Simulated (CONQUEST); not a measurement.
# TaS2 (P-3m1) in CONQUEST: equation of state

Aim: energy against volume of TaS2 in PBEsol, for its equilibrium volume and stiffness.

All numbers are computed with CONQUEST 1.3; they aren't measurements. Logs are shortened: lines on timing, memory, paths and dates and some standing lists are left out, and cuts for length are marked.

## Step 1: The crystal as given

Symmetry: P-3m1, No. 164, trigonal system. The conventional cell has a = 3.350 Å, b = 3.350 Å, c = 5.860 Å, α = 90.00°, β = 90.00°, γ = 120.00°. Ta (site symmetry -3m) has 6 S at 2.43 Å as nearest neighbours. S (site symmetry 3m) has 3 Ta at 2.43 Å as nearest neighbours.

## Step 2: Equation of state, PBEsol, 17.85 Å³/atom (volume scaled by 0.94)

The input, Conquest_input:

```
IO.Title TaS2
IO.Coordinates coords.dat
IO.FractionalAtomicCoords T
IO.Iprint 2
IO.Iprint_init 1
General.NumberOfSpecies 2
General.PseudopotentialType hamann
AtomMove.TypeOfRun static
AtomMove.FullStress T
Grid.PointsAlongX 32
Grid.PointsAlongY 60
Grid.PointsAlongZ 60
DM.SolutionMethod diagon
Diag.MPMesh T
Diag.GammaCentred T
Diag.MPMeshX 8
Diag.MPMeshY 5
Diag.MPMeshZ 5
Diag.kT 0.00183747
minE.SCTolerance 1e-6
SC.MaxIters 100
IO.AtomChargeOutput T
%block ChemicalSpeciesLabel
1 180.950 Ta
2 32.070 S
%endblock
```

The input, coords.dat:

```
    6.2013506942     0.0000000000     0.0000000000
    0.0000000000    10.7410544772     0.0000000000
    0.0000000000     0.0000000000    10.8477358413
6
  0.0000000000   0.0000000000   0.0000000000 1 T T T
  0.5000000000   0.5000000000   0.0000000000 1 T T T
  0.0000000000   0.3333333330   0.2500000000 2 T T T
  0.5000000000   0.8333333330   0.2500000000 2 T T T
  0.0000000000   0.6666666670   0.7500000000 2 T T T
  0.5000000000   0.1666666670   0.7500000000 2 T T T
```

Potentials or basis: PseudoDojo NC PBEsol, DZP, grid of 32 × 60 × 60 points.

On the command line:

```console
$ OMP_NUM_THREADS=1 Conquest
```

Standard output:

```text
Simulation cell dimensions:     6.2014 a0 x    10.7411 a0 x    10.8477 a0

      Atomic coordinates (a0)
         Atom         X         Y         Z  Species
            1    0.0000    0.0000    0.0000        1
            2    3.1007    5.3705    0.0000        1
            3    0.0000    3.5804    2.7119        2
            4    3.1007    8.9509    2.7119        2
            5    0.0000    7.1607    8.1358        2
            6    3.1007    1.7902    8.1358        2

         Monkhorst-Pack mesh:   8 x   5 x   5 gamma-centred
        This calculation includes non-local pseudopotentials,
         with a maximum core radius of      7.69991177

    Job title: TaS2
    Job to be run: static calculation

[... 5 lines left out ...]
      Using Fermi-Dirac smearing

    Integration grid size:     32 x   60 x   60

    Integration grid spacing:  0.194 a0 x 0.179 a0 x 0.181 a0

    Number of species:  2
    --------------------------------------------------------
    |   #  mass (au)  Charge (e)  SF Rad (a0)  NSF  Label  |
    --------------------------------------------------------
    |   1    180.950      13.000        7.945   19  Ta     |
    |   2     32.070       6.000        6.395   13  S      |
    --------------------------------------------------------
          SCF tolerance:                 0.00000100
          SCF iterations:               100

    LibXC version:  6. 2. 2
    Using the GGA functional Perdew, Burke & Ernzerhof SOL
    Using the GGA functional Perdew, Burke & Ernzerhof SOL

           radial cut-off to be used is taken to be max PAO cut-off radius for this species:    7.699912

           greatest ang. mom. for making density from PAOs:  2

           radial cut-off to be used is taken to be max PAO cut-off radius for this species:    6.083497

           greatest ang. mom. for making density from PAOs:  2
    Minimum blocs/proc is     1800. Maximum blocs/proc is     1800
    set_atom_dens: In set_atomic_density, electrons :      50.000000000000
 matrix_size & matrix_size_padH =           90          90

    Screened ion int: energy:    -122.249711810549 Ha

    new_SC_potl: Starting.  Tolerance:  0.10000E-05

    PulayMixSC: Starting Pulay mixing, A_up =  0.500 A_dn =  0.500
    PulayMixSC: Spin non-polarised calculation.
          Harris-Foulkes Energy            :      -174.423218527572573 Ha
          GroundState Energy (E-(1/2)TS)   :      -174.423591802019757 Ha
          Free Energy (E-TS)               :      -174.423965076466942 Ha
          DFT Total Energy                 :      -174.333430165716521 Ha
          Total number of electrons        :        49.999999999999460
    PulayMixSC: Pulay iteration     1 residual:              0.26028E-02
          Harris-Foulkes Energy            :      -174.406157507077296 Ha
          GroundState Energy (E-(1/2)TS)   :      -174.406625291834132 Ha
          Free Energy (E-TS)               :      -174.407093076590968 Ha
          DFT Total Energy                 :      -174.324231960028300 Ha
          Total number of electrons        :        50.000023227004817
    PulayMixSC: Pulay iteration     2 residual:              0.16155E-02
          Harris-Foulkes Energy            :      -174.396606072108938 Ha
          GroundState Energy (E-(1/2)TS)   :      -174.397031098407638 Ha
          Free Energy (E-TS)               :      -174.397456124706309 Ha
          DFT Total Energy                 :      -174.362003588976251 Ha
          Total number of electrons        :        50.000031123158010
    PulayMixSC: Pulay iteration     3 residual:              0.98162E-03
          Harris-Foulkes Energy            :      -174.389677031167196 Ha
          GroundState Energy (E-(1/2)TS)   :      -174.390140017432685 Ha
          Free Energy (E-TS)               :      -174.390603003698203 Ha
          DFT Total Energy                 :      -174.387695441777794 Ha
          Total number of electrons        :        50.000040159279791
    PulayMixSC: Pulay iteration     4 residual:              0.29353E-03
          Harris-Foulkes Energy            :      -174.389234554092099 Ha
          GroundState Energy (E-(1/2)TS)   :      -174.389700715418229 Ha
          Free Energy (E-TS)               :      -174.390166876744360 Ha
          DFT Total Energy                 :      -174.389220719852517 Ha
          Total number of electrons        :        50.000048638068648
    PulayMixSC: Pulay iteration     5 residual:              0.31212E-04
          Harris-Foulkes Energy            :      -174.389229903709548 Ha
          GroundState Energy (E-(1/2)TS)   :      -174.389696069075796 Ha
          Free Energy (E-TS)               :      -174.390162234442016 Ha
          DFT Total Energy                 :      -174.389228441356238 Ha
          Total number of electrons        :        50.000048112081913
    PulayMixSC: Pulay iteration     6 residual:              0.84221E-05
          Harris-Foulkes Energy            :      -174.389229582097755 Ha
          GroundState Energy (E-(1/2)TS)   :      -174.389695704572830 Ha
          Free Energy (E-TS)               :      -174.390161827047876 Ha
          DFT Total Energy                 :      -174.389229577582967 Ha
          Total number of electrons        :        50.000047521026616
    PulayMixSC: Pulay iteration     7 residual:              0.95373E-06
    PulayMixSC: Reached SCF tolerance of  0.95373E-06 after      7 iterations
      | Number of electrons      =        50.000048
      |* band energy as 2Tr[K.H] =       -43.129000264965043 Ha
      |  screened ion-ion energy =      -122.249711810549073 Ha
      |  Ha correction           =         0.416744219650721 Ha
      |  XC correction           =        -9.427276937016449 Ha
      | GS Energy as E-(1/2)TS   =      -174.389695704572830 Ha
      | Free Energy as E-TS      =      -174.390161827047876 Ha
      |* Harris-Foulkes energy   =      -174.389229582097755 Ha
      |* DFT total energy        =      -174.389229577582967 Ha
      |  estimated accuracy      =        -0.000000004514789 Ha

    force: Forces on atoms (Ha/a0)
    force:  Atom   X              Y              Z
    force:     1  -0.0000000000   0.0000000000  -0.0000000000
    force:     2  -0.0000000000  -0.0000000000   0.0000000000
    force:     3  -0.0000000001   0.0001034613   0.0466089468
    force:     4  -0.0000000001   0.0001034613   0.0466089468
    force:     5  -0.0000000000  -0.0001034613  -0.0466089468
    force:     6  -0.0000000000  -0.0001034613  -0.0466089468

    force: Maximum force :        0.04660895(Ha/a0) on atom         6 in z direction
    force: Force Residual:        0.03805614 Ha/a0
    force: Total stress:        -14.77160394    -0.00000001     0.00000002 GPa
                            -0.00000001   -14.78739240     0.00569489
                             0.00000002     0.00569489   -19.84016402
    force: Average pressure:     16.46638679 GPa

    force: Finished force
    get_E_and_F: Change in energy during last step of electronic optimisation:  0.32161E-06

    BIBLIOGRAPHY: Please consider citing the following references in the conquest.bib file

    CONQUEST:         Bowler2002pt, Miyazaki2004, Nakata2020
    Basis:            Bowler2019
    DM:               Bowler:2006xr
    Pseudopotentials: Hamann2013, Bowler2019
    XC references from LibXC:
```

Run time: 96 s. Hardware: 1 thread of Intel Xeon Platinum 8375C at 2.90GHz (Ice Lake), shared host; peak memory 0.88 GiB.

Results:

- Free energy: -4745.3981 eV
- Pressure: 16.5 GPa
- Largest force: 2.397 eV/Å
- Band gap on the k mesh: none (metal or under the smearing width)
- Mulliken charges: Ta +0.90; S -0.45 e

Caveat: Mulliken charges move with the basis; this functional lacks dispersion, which binds the layers, so the pressure and a relaxed spacing across them are unreliable; the basis of atomic orbitals isn't converged, which shifts pressures, moduli and gaps; forces of over 1 eV/Å show positions far from the minimum, so gaps and moduli don't describe the material at rest.

## Step 3: Equation of state, PBEsol, 18.23 Å³/atom (volume scaled by 0.96)

Conquest_input is that of step 2.

Changes to coords.dat since step 2:

```diff
@@ -1,4 +1,4 @@
-    6.2013506942     0.0000000000     0.0000000000
-    0.0000000000    10.7410544772     0.0000000000
-    0.0000000000     0.0000000000    10.8477358413
+    6.2450236169     0.0000000000     0.0000000000
+    0.0000000000    10.8166981982     0.0000000000
+    0.0000000000     0.0000000000    10.9241308641
 6
```

Potentials or basis: PseudoDojo NC PBEsol, DZP, grid of 32 × 60 × 60 points.

On the command line:

```console
$ OMP_NUM_THREADS=1 Conquest
```

Run time: 1.7 min. Hardware: 1 thread of Intel Xeon Platinum 8375C at 2.90GHz (Ice Lake), shared host; peak memory 0.88 GiB.

Results (log left out):

```yaml
Free_energy: -4745.6020 eV
Pressure: 12.2 GPa
Largest_force: 1.954 eV/Å
Band_gap_on_the_k_mesh: none (metal or under the smearing width)
Mulliken_charges: Ta +0.89; S -0.45 e
```

Caveat: Mulliken charges move with the basis; this functional lacks dispersion, which binds the layers, so the pressure and a relaxed spacing across them are unreliable; the basis of atomic orbitals isn't converged, which shifts pressures, moduli and gaps; forces of over 1 eV/Å show positions far from the minimum, so gaps and moduli don't describe the material at rest.

## Step 4: Equation of state, PBEsol, 18.60 Å³/atom (volume scaled by 0.98)

Conquest_input is that of step 3.

Changes to coords.dat since step 3:

```diff
@@ -1,4 +1,4 @@
-    6.2450236169     0.0000000000     0.0000000000
-    0.0000000000    10.8166981982     0.0000000000
-    0.0000000000     0.0000000000    10.9241308641
+    6.2880941064     0.0000000000     0.0000000000
+    0.0000000000    10.8912984742     0.0000000000
+    0.0000000000     0.0000000000    10.9994720785
 6
```

On the command line:

```console
$ OMP_NUM_THREADS=1 Conquest
```

Wall time 1.7 min (1 thread of Intel Xeon Platinum 8375C at 2.90GHz (Ice Lake), shared host); peak memory 0.85 GiB.

The run converged. Its results:

| Item | Value |
| --- | --- |
| Free energy | -4745.7500 eV |
| Pressure | 8.7 GPa |
| Largest force | 1.553 eV/Å |
| Band gap on the k mesh | none (metal or under the smearing width) |
| Mulliken charges | Ta +0.88; S -0.44 e |

Caveat: Mulliken charges move with the basis; this functional lacks dispersion, which binds the layers, so the pressure and a relaxed spacing across them are unreliable; the basis of atomic orbitals isn't converged, which shifts pressures, moduli and gaps; forces of over 1 eV/Å show positions far from the minimum, so gaps and moduli don't describe the material at rest.

(Continued in part 2 of 2.)
